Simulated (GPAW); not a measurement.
# Si: single point with r2SCAN

Crystal: Si.

```
Si
1.0
     2.62054    0.00000    0.00000
    -1.31027    2.26946    0.00000
     0.00000    0.00000    2.46635
Si
1
Direct
  0.00000 0.00000 0.00000
```

This isn't the form of Si at room conditions, which is diamond.

```yaml
Program: GPAW 26.7.0
Task: single point
Functional: r2SCAN
Potentials_or_basis: GPAW PAW data sets (gpaw-data 1.2.1)
Cutoff: 500 eV
Basis: pw
k_mesh: 9 × 9 × 9
Occupations: fermi-dirac, width 0.05 eV
Spin: no spin polarisation
```

```
Pressure               : 3.0 GPa
Band gap on the k mesh : none (metal or under the smearing width)
```

Levels at points of the mesh, in eV from the Fermi level:
| k point | band 1 | band 2 | band 3 | band 4 |
| --- | --- | --- | --- | --- |
| (0.00, 0.00, 0.00) | -15.08 | 7.73 | 8.30 | 10.94 |

It took 10 s on 1 thread of Arm Neoverse V2 (shared host), peak memory 0.15 GiB.

Caveat: the cutoff is short for stress and forces, so pressures can be off by a GPa or more; the PAW data sets were made with another functional, which shifts forces and pressure a little.
